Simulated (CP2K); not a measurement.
Runs of CP2K 2026.2 on CsBr. The structure is cubic, space group Pm-3m (No. 221). Conventional cell: a = 4.326 Å, b = 4.326 Å, c = 4.326 Å, α = 90.00°, β = 90.00°, γ = 90.00°. Cs (site symmetry m-3m) is surrounded by 8 Br at 3.75 Å. Around Br (site symmetry m-3m) lie 8 Cs at 3.75 Å. The cell comes from a database or a generator and needn't be the stable form of this composition.

```tsv
level	cutoff radius of the dispersion sum (A)	gap on the mesh (eV)	pressure (GPa)	relaxed volume (Å³/atom)
revPBE+D3	20	4.24	0.0	(a)
revPBE+D3(BJ)+ATM	20	4.47	0.0	42.68
revPBE	-	4.12	0.0	47.53
revPBE+D4	20	4.35	0.0	44.20
revPBE+D3(BJ)	20	(b)	0.0	(c)
```

Alike in all rows: task relaxation of cell and atoms; potentials or basis POTENTIAL_UZH Cs GTH-PBE-q9, Br GTH-PBE-q7; DZVP-MOLOPT-PBE-GTH basis; no spin polarisation; cell relaxed; k mesh 5 × 5 × 5; smearing fermi-dirac 0.05 eV.

Estimate the missing entries.

(a) 45.75; (b) 4.48; (c) 42.52.

Caveats: the potentials were made for another functional, which shifts forces and pressure; spin-orbit coupling is left out, which moves the levels of the heavy elements; the basis of atomic orbitals isn't converged, which shifts pressures, moduli and gaps; an odd mesh through Γ misses points on the zone boundary, where band edges often lie (some runs); the volume moved by over 15 % at a fixed basis, so the end points are rough (some runs).

A k mesh can miss the band edges, and the runs leave out spin-orbit coupling on Br, Cs.

Time and hardware: 5 timed runs behind this (inputs of 2 atoms) took 21 to 29 s of wall time each (median 24 s), on one thread of AMD EPYC 9R45 (Zen 5). Among them: revPBE+D4 cell relaxation, 21 s; revPBE+D3 cell relaxation, 24 s; revPBE+D3(BJ) cell relaxation, 24 s; revPBE cell relaxation, 29 s. Launch command: `OMP_NUM_THREADS=1 cp2k.psmp -i csbr_vcrelax.inp -o csbr_vcrelax.out`. Each time covers all that its run computed. The hosts were shared with other jobs, which can slow a run.
